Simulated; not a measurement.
Debugging a check of PAW against all-electron LAPW of AlN, space group P6_3mc (unnamed code's Python interface).

`POSCAR_aln`
```text
AlN
1.0
   3.11300000    0.00000000    0.00000000
  -1.55650000    2.69593708    0.00000000
   0.00000000    0.00000000    4.98100000
Al N
2 2
Direct
   0.33333333    0.66666667    0.00000000
   0.66666667    0.33333333    0.50000000
   0.33333333    0.66666667    0.38000000
   0.66666667    0.33333333    0.88000000
```

Notebook, run cell by cell (the value of a cell's last expression is shown):

```python
import dft
from ase.io import read
import numpy as np
from tabulate import tabulate
```

```python
def count_gap(report):
    # lowest empty less highest filled band, counting bands; zero where they overlap
    return max(report.get("gap_by_band_count_ev") or 0.0, 0.0)
```

```python
atoms = read("POSCAR_aln", format="vasp")
aln = dft.Crystal.from_ase(atoms)
```

```python
aln.resolved().sites[-1]
```

    Site(symbol='N', position=(0.66666667, 0.33333333, 0.88), moment=None, axis=None, held=None, saved=None)

```python
calculation = aln.calculation()
calculation = calculation.kpoints(mesh=(12, 12, 4), center="gamma")
calculation = calculation.functional("pbe")
calculation = calculation.occupations("Fixed")
calculation = calculation.mixing("anderson", beta=0.005, ndim=1)
calculation = calculation.scf(max_iterations=55)
calculation = calculation.stress()
calculation = calculation.forces()
calculation = calculation.band_table()
variants = {
    "PAW": calculation.pseudopotentials("paw"),
    "LAPW": calculation.pseudopotentials("all_electron", lapw=True),
}
rows = []
for label, variant in variants.items():
    r = variant.run().report
    levels = np.array(r["eigenvalues_ev"][0]) - r["fermi_energy_ev"]
    print(label, "levels at the first k-point near E_F:", np.round(levels[np.abs(levels) < 5], 3))
    rows.append((label, r["n_electrons"], np.trace(r["stress_gpa"]) / 3, float(np.abs(r["forces_ev_ang"]).max()), count_gap(r)))
print(tabulate(rows, headers=["treatment", "electrons in bands", "P GPa", "max force component eV/A", "gap by band count eV"], floatfmt=".4f", tablefmt="plain"))
```

    DeckWarning: basis.ecutwfc = 420 eV, auto-derived from the records' recommended cutoffs: set by Al (normal level)
    Traceback (most recent call last):
      File "<cell 5>", line 16, in <module>
        r = variant.run().report
            ~~~~~~~~~~~^^
      ...
    dft.NonConvergedError: did not converge after 55 iterations: dr2 = 5.97e-5 (threshold 1.00e-7), under the density mixer `anderson`; at k-index 0, counted from 0 in this SCF's own list of k-points, the highest band that the last eigensolve's fill by count filled, 7.124784 eV, and the lowest that it left empty, 11.335542 eV, lay 4.211e0 eV apart, the closest at any k-point: where those lie closer than the levels still move from one iteration to the next, and no symmetry of the run holds them equal, such a fill need not settle, and opposed starting moments at zero total moment, or else a narrow smearing, may settle it (`scf.occupations.method`, Limitations, in the input reference); raise `scf.max_iter`, which need not help a stalled SCF, or adjust the mixing (`scf.mixing`) or, under a smearing, its width (`scf.occupations.width`, in either direction: another width is another result); this SCF holds its density and magnetisation to the symmetry operations that it keeps, and cannot end on a state that breaks one of them: if the state sought breaks one, re-run with `crystal.symmetry.detect: false`, without `crystal.symmetry.time_reversal: true`, on a non-collinear deck whose state [...]

Find the fault and give the corrected session.

The fault: the mixing step is far too small. The correction:

```diff
--- before
+++ after
@@
 calculation = calculation.occupations("Fixed")
-calculation = calculation.mixing("anderson", beta=0.005, ndim=1)
 calculation = calculation.scf(max_iterations=55)
```

Run as a notebook:

(earlier cells as before)

**Cell 5**
```python
calculation = aln.calculation()
calculation = calculation.kpoints(mesh=(12, 12, 4), center="gamma")
calculation = calculation.functional("pbe")
calculation = calculation.occupations("Fixed")
calculation = calculation.scf(max_iterations=55)
calculation = calculation.stress()
calculation = calculation.forces()
calculation = calculation.band_table()
variants = {
    "PAW": calculation.pseudopotentials("paw"),
    "LAPW": calculation.pseudopotentials("all_electron", lapw=True),
}
rows = []
for label, variant in variants.items():
    r = variant.run().report
    levels = np.array(r["eigenvalues_ev"][0]) - r["fermi_energy_ev"]
    print(label, "levels at the first k-point near E_F:", np.round(levels[np.abs(levels) < 5], 3))
    rows.append((label, r["n_electrons"], np.trace(r["stress_gpa"]) / 3, float(np.abs(r["forces_ev_ang"]).max()), count_gap(r)))
print(tabulate(rows, headers=["treatment", "electrons in bands", "P GPa", "max force component eV/A", "gap by band count eV"], floatfmt=".4f", tablefmt="plain"))
```
Output:
```text
DeckWarning: basis.ecutwfc = 420 eV, auto-derived from the records' recommended cutoffs: set by Al (normal level)
PAW levels at the first k-point near E_F: [-0.829 -0.829 -0.18  -0.18   0.     4.213]
LAPW levels at the first k-point near E_F: [-0.831 -0.831 -0.179 -0.179  0.     4.22 ]
treatment      electrons in bands    P GPa    max force component eV/A    gap by band count eV
PAW                       16.0000   3.7198                      0.1291                  4.2128
LAPW                      36.0000   3.6211                      0.1286                  4.2201
```

Semilocal gaps usually lie well under measured ones. The Fermi level of a run with fixed occupations marks the highest occupied state on its mesh, not mid-gap. Of the deposited cell: the entry's cell lengths or inner coordinates differ somewhat from later room-temperature determinations. The structure is a deposited one; some such entries were measured under pressure or heat, so a shift against it needn't be the functional's error alone. Levels are Kohn-Sham eigenvalues on this mesh. Warnings are shown shortened and without file and line. Pressure is positive in compression; the treatments may keep other shells as core, so totals and counts of electrons can differ. Timing: 55 s on 1 thread of Arm Neoverse V1, with other jobs on the host, peak memory 0.63 GiB.
